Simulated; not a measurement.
Write the native input for the program that does the following.

- Task: single point
- Functional: PBEsol
- Potentials or basis: built-in PAW
- Cutoff: 420 eV (not typed: the program's choice for these potentials)
- k mesh: 9 × 9 × 9
- Occupations: fermi-dirac, width 0.05 eV
- Spin: collinear spin, ferromagnetic start
- Starting moments: [7.0, 0.0, 0.0, 1.0, 1.0] μB

Crystal: EuNi2As2.

```
CELL_PARAMETERS angstrom
-2.04372 2.04372 5.06339
2.04372 -2.04372 5.06339
2.04372 2.04372 -5.06339
ATOMIC_POSITIONS crystal
Eu 0.00999 0.00101 0.00712
As 0.36691 0.36632 0.99838
As 0.61865 0.63778 0.99191
Ni 0.24943 0.75387 0.49961
Ni 0.74549 0.24890 0.48692
```

The cell is a database's computed one.

The cell isn't the ideal one: atoms moved at random, drawn with an rms of 0.05 Å.

The input as run:

input.yaml

```yaml
crystal:
  lattice:
    - [-2.0437191904, 2.0437191904, 5.0633895075]
    - [2.0437191904, -2.0437191904, 5.0633895075]
    - [2.0437191904, 2.0437191904, -5.0633895075]
  atoms:
    - { symbol: Eu, position: [0.009987, 0.001006, 0.00712], spin: 7.0 }
    - { symbol: As, position: [0.366906, 0.366319, -0.00162] }
    - { symbol: As, position: [0.618652, 0.637782, -0.008087] }
    - { symbol: Ni, position: [0.249434, 0.753869, 0.499607], spin: 1.0 }
    - { symbol: Ni, position: [0.745491, 0.248898, 0.486919], spin: 1.0 }
hamiltonian:
  xc: pbesol
  pseudopotentials: { kind: paw }
magnetization:
  spin_polarized: true
kpoints:
  mp_grid: { grid: [9, 9, 9] }
scf:
  occupations: { method: fermi_dirac, width: 0.05 }
output:
  forces: true
  stress: true
  eigenvalues: true
  write_density: true
  write_potential: true
  elf: true
  volumetric_format: npy
```

Potentials or basis: built-in PAW.

Command:

```sh
$ dft run input.yaml --threads 2 --pin off --max-ram 5632MiB --backend cpu --events-out ev --progress --plain --runs-dir out
```

It gave:

```yaml
Pressure: -4.2 GPa
Largest_force: 0.604 eV/Å
Band_gap_on_the_k_mesh: none (metal or under the smearing width)
Net_moment: 6.78 μB per cell
Absolute_moment: 6.90 μB per cell
Site_moments: Eu +6.64; As -0.01; Ni -0.01 μB
```

Caveat: spin-orbit coupling is left out, which moves the levels of the heavy elements; without U or exact exchange the f levels are misplaced, which can close gaps and shift moments and volumes; the PAW data sets come from PBE, with cores solved anew for the run's functional, which leaves a small shift of forces and pressure.

It took 10 min on 2 threads of Arm Neoverse V1, on a shared host, peak memory 2.2 GiB.
